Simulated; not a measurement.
The system is AgAu.

```
Au Ag
1.0
     2.93517    0.00000    0.00000
    -1.46758    2.54193    0.00000
     0.00000    0.00000    4.69691
Au Ag
1 1
Direct
  0.66667 0.33333 0.00000
  0.00000 0.00000 0.50000
```

The cell comes from a database or a generator and needn't be the stable form of this composition.

Base run:

```yaml
Program: an electronic-structure code
Functional: r2SCAN
Potentials_or_basis: built-in PAW
Cutoff: "500 eV (not typed: the program's choice for these potentials)"
k_mesh: 10 × 10 × 6
Occupations: fermi-dirac, width 0.05 eV
Spin: no spin polarisation
```

Its results: band gap on the k mesh none (metal or under the smearing width); pressure -0.3 GPa.

**Question.** The run is repeated on the same cell with these changes: spin from no spin polarisation to spin-orbit coupling, no magnetisation; potential files from those of the base run to others of the same set. What comes out?

**Answer.** Band gap on the k mesh none (metal or under the smearing width); pressure -1.4 GPa.

Caveats: the PAW data sets come from PBE, with cores solved anew for the run's functional, which leaves a small shift of forces and pressure; spin-orbit coupling is left out, which moves the levels of the heavy elements (some runs).

Wall times with 2 atoms in the input: r2SCAN band structure, 12 s; r2SCAN band structure with spin-orbit coupling, 47 s. They ran on 2 threads of Arm Neoverse V1. This isn't a like-for-like benchmark. The hosts were shared with other jobs. The program was a development build.
